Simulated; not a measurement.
# MgSi: what symmetry allows forces and stress to be

```yaml
crystal:
  lattice:
    - [5.25876, -1.49180, 0.04472]
    - [5.25876, 1.49180, 0.04472]
    - [-1.59290, 0.00000, 4.31581]
  atoms:
    - { symbol: Mg, position: [0.90437, 0.90437, 0.75911] }
    - { symbol: Mg, position: [0.09563, 0.09563, 0.24089] }
    - { symbol: Si, position: [0.63940, 0.63940, 0.82812] }
    - { symbol: Si, position: [0.36060, 0.36060, 0.17188] }
```

Computed with DFT PBE, scalar-relativistic, plane waves, PAW.

Plane waves to 420 eV, a k mesh through Γ of 14×14×10 on the computed 4-atom cell and Gaussian smearing (0.10 eV); no spin polarisation.

This distorted cell has space group C2/m, with 4 operations.

Q: Without a calculation: in which directions can each atom feel a force?

A: A force must be left unchanged by every operation that keeps its atom in place, so it lies in the space that those operations leave fixed. Atoms that the group maps onto each other feel forces of one size.
| atom | site symmetry | operations at the site | equivalent to atom | allowed force (Cartesian) |
| --- | --- | --- | --- | --- |
| Mg1 | m | 2 | 1 | in the plane normal to (0.00, 1.00, 0.00) |
| Mg2 | m | 2 | 1 | in the plane normal to (0.00, 1.00, 0.00) |
| Si3 | m | 2 | 3 | in the plane normal to (0.00, 1.00, 0.00) |
| Si4 | m | 2 | 3 | in the plane normal to (0.00, 1.00, 0.00) |

That leaves 4 independent force components of 12. A relaxation in this cell that keeps the symmetry moves the atoms in these directions alone.

Q: And the stress tensor?

A: It must be invariant under the point group, which leaves 4 independent components: yz, xy vanish.

Q: Do the computed values obey this?

A: Yes. Forces (eV/Å):
```
Mg1 -0.649  0.000 -2.951
Mg2  0.649  0.000  2.951
Si3  1.265  0.000 -1.001
Si4 -1.265  0.000  1.001
```

Stress (GPa, compression positive, xx yy zz yz xz xy): 7.00 4.95 10.80 0.00 0.28 0.00. The program imposes the same operations on density, forces and stress, so this confirms the analysis and is no independent test of the calculation.

The PBE single point behind this (4 atoms in its input) took 26 s of wall time on one thread (processor not recorded). The program was a development build.
